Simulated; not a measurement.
Crystal: Cd2SeS.

```
Cd Se S
1.0
     4.29765    0.00000    0.00000
    -2.14883    3.72188    0.00000
     0.00000    0.00000    7.00787
Cd Se S
2 1 1
Cartesian
  0.0000 2.4813 0.0676
  0.0000 0.0000 3.4354
  0.0000 2.4813 4.3851
  0.0000 0.0000 0.8576
```

The cell comes from a database or a generator and needn't be the stable form of this composition.

Base run:

* Program: an electronic-structure code
* Functional: PBEsol
* Potentials or basis: all-electron LAPW, scalar-relativistic
* Cutoff: 246 eV (chosen from the basis error)
* Basis error allowed: 0.002 eV/atom
* k mesh: 7 × 7 × 4
* Occupations: fermi-dirac, width 0.05 eV
* Spin: no spin polarisation

Its results: band gap on the k mesh 0.56 eV, direct; pressure -2.9 GPa; largest force 0.031 eV/Å.

The run is repeated on the same cell with these changes: functional from PBEsol to PBE. What comes out?

Band gap on the k mesh 0.68 eV, direct; pressure -0.3 GPa; largest force 0.040 eV/Å.

PBE binds less tightly than PBEsol, so the same cell stands under more pressure.

Wall times with 4 atoms in the input: PBEsol band structure, 30 s; PBE band structure, 33 s. They ran on 2 threads of Intel Xeon Platinum 8488C (Sapphire Rapids). This isn't a like-for-like benchmark. The hosts were shared, and the program was a development build.
